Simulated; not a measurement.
**MnAsRu: does the functional change the magnetic order?**

```
CELL_PARAMETERS angstrom
6.51550 0.00000 0.00000
-3.25775 5.64259 0.00000
0.00000 0.00000 7.22800
ATOMIC_POSITIONS crystal
Mn 0.59400 0.00000 0.25000
Mn 0.40600 0.40600 0.25000
Mn 0.00000 0.59400 0.25000
As 0.00000 0.00000 0.25000
As 0.33333 0.66667 0.00000
As 0.66667 0.33333 0.00000
Ru 0.25700 0.00000 0.00000
Ru 0.74300 0.74300 0.00000
Ru 0.00000 0.25700 0.00000
Mn 0.59400 0.00000 0.75000
Mn 0.40600 0.40600 0.75000
Mn 0.00000 0.59400 0.75000
As 0.00000 0.00000 0.75000
As 0.33333 0.66667 0.50000
As 0.66667 0.33333 0.50000
Ru 0.25700 0.00000 0.50000
Ru 0.74300 0.74300 0.50000
Ru 0.00000 0.25700 0.50000
```

The same starts (parallel, antiparallel patterns that fit this cell, and no moments) were run with plane-wave PAW DFT (atoms fixed, collinear spin, no spin-orbit coupling; 6×6×5 Γ-centred mesh, fermi-dirac occupations of width 0.050 eV) at these levels: PBE, 420 eV; r2SCAN, 500 eV.

Q: How do order, exchange and moments depend on the level?

A: The runs give, at zero smearing:

| level | lowest state | mean moment on Mn (μB) | parallel less best compensated antiparallel (meV per Mn) | gain over no moments (meV per Mn) |
| --- | --- | --- | --- | --- |
| PBE | parallel moments | 3.57 | -74 | 1209 |
| r2SCAN | parallel moments | 3.91 | -130 | 2370 |

Site moments are taken in small spheres that don't touch (radius about 0.4 of the atom's shortest bond), so those of the magnetic atoms read low. Both levels favour parallel moments: the difference runs from -130 to -74 meV per Mn. The moment grows from 3.57 μB under PBE to 3.91 μB under r2SCAN.

The cell is that of a Crystallography Open Database entry, unchanged but doubled along one cell vector so that moments can oppose.

Caveats: only orders that fit this cell were tried, so the true order may need a larger cell or canted moments; atoms and cell are held at the entry's values; differences under about 5 meV per magnetic atom weren't tested against a denser mesh or another U, and are taken as unresolved; r2SCAN overestimates the moments and magnetic energies of itinerant metals; the state without moments isn't the paramagnet, so the last column is no ordering energy, and a U inflates it; the nearest magnetic atoms form triangles, which frustrates antiparallel coupling, so the true order may be non-collinear or need another cell.
